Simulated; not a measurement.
FeClO:

```xyz
6
Lattice="3.3000 0.0000 0.0000 0.0000 3.7500 0.0000 0.0000 0.0000 7.6500" Properties=species:S:1:pos:R:3 pbc="T T T"
Fe    1.6500    0.0000    6.9080
Fe    0.0000    1.8750    0.7421
Cl    0.0000    0.0000    5.3167
Cl    1.6500    1.8750    2.3333
O     0.0000    0.0000    0.6350
O     1.6500    1.8750    7.0151
```

Alike in all runs: program unnamed; functional PBEsol; potentials or basis built-in PAW; cutoff 420 eV (not typed: the program's choice for these potentials); k mesh 8 × 7 × 4; occupations fermi-dirac, width 0.05 eV.

Starts and where they ended:

```tsv
start	free energy over the lowest (meV/atom)	net moment (μB)	site or absolute moments (μB)	gap
collinear spin, ferromagnetic start of up to 3 μB	1.2	7.51	Fe +2.92; Cl +0.16; O +0.24	none (metal or under the smearing width)
collinear spin, ferromagnetic start of up to 4.5 μB	1.2	7.51	Fe +2.92; Cl +0.16; O +0.24	none (metal or under the smearing width)
no spin polarisation	146.1	-	-	none (metal or under the smearing width)
collinear spin, ferrimagnetic start of up to 3 μB	0.0	0.00	Fe +2.80, -2.80; Cl +0.16, -0.16; O -0.06, +0.06	none (metal or under the smearing width)
collinear spin, antiferromagnetic start of up to 3 μB	0.0	0.00	Fe +2.80, -2.80; Cl +0.16, -0.16; O -0.06, +0.06	none (metal or under the smearing width)
collinear spin, random start of up to 3.59 μB	0.0	0.00	Fe +2.80, -2.80; Cl +0.16, -0.16; O -0.06, +0.06	none (metal or under the smearing width)
```

Allowing spin polarisation gains 146 meV/atom. A still lower state may exist.

Caveats: semilocal functionals often make such compounds metallic where correlation or magnetic order opens a gap, which also shifts bond lengths; the magnetic or orbital state may not be the lowest (some runs); the starting moments weren't kept (some runs); forces of over 1 eV/Å show positions far from the minimum, so gaps and moduli don't describe the material at rest (some runs).

Run times: 6 timed runs behind this (PBEsol single point; inputs of 6 atoms) took 8.9 to 74 s of wall time each (median 36 s), on 2 threads of Arm Neoverse V1. Launch command: `dft run input.yaml --threads 2 --pin off --max-ram 5632MiB --backend cpu --events-out ev --progress --plain --runs-dir out`. The hosts were shared with other jobs. The program was a development build.
